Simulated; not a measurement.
A plane-wave DFT run (scalar-relativistic PAW potentials unless the input names others): input and command.

```yaml
crystal:
  lattice:
    - [-2.618, 2.618, 2.618]
    - [2.618, -2.618, 2.618]
    - [2.618, 2.618, -2.618]
  atoms:
    - { symbol: K, position: [0.0, 0.0, 0.0] }
basis:
  ecutwfc: 420
kpoints:
  mp_grid: { grid: [14, 14, 14] }
hamiltonian:
  xc: pbe96
scf:
  occupations: { method: gaussian, width: 0.15 }
  max_iter: 50
output:
  forces: true
  eigenvalues: true
  stress: true
```

```bash
dft run input.yaml --threads 1 --pin off --max-ram 1228MiB --backend cpu --events-out ev --progress --plain --runs-dir out
```

**Question.** What will the program do with this input?

**Answer.** The program refuses it, because of an unknown functional (hamiltonian.xc: "pbe" → "pbe96"). With the sound run's settings it is accepted.

Abridged log:
```
Error: YAML parse error: error: line 13 column 7: hamiltonian.xc: unknown variant `pbe96`, expected one of `lda`, `lda-pw`, `pw92`, `pbe`, `pbesol`, `rpbe`, `revpbe`, `blyp`, `pbe0`, `revpbe0`, `b3lyp`, `b3lyp5`, `hse06`, `wpbeh`, `hiss`, `lc_wpbe`, `cam_b3lyp`, `hf`, `r2scan`, `r2scanh`, `r2scan0`, `r2scan50`
  --> <input>:13:7
   |
11 |   mp_grid: { grid: [14, 14, 14] }
12 | hamiltonian:
13 |   xc: pbe96
   |       ^ hamiltonian.xc: unknown variant `pbe96`, expected one of `lda`, `lda-pw`, `pw92`, `pbe`, `pbesol`, `rpbe`, `revpbe`, `blyp`, `pbe0`, `revpbe0`, `b3lyp`, `b3lyp5`, `hse06`, `wpbeh`, `hiss`, `lc_wpbe`, `cam_b3lyp`, `hf`, `r2scan`, `r2scanh`, `r2scan0`, `r2scan50`
14 | scf:
15 |   occupations: { method: gaussian, width: 0.15 }
   |
```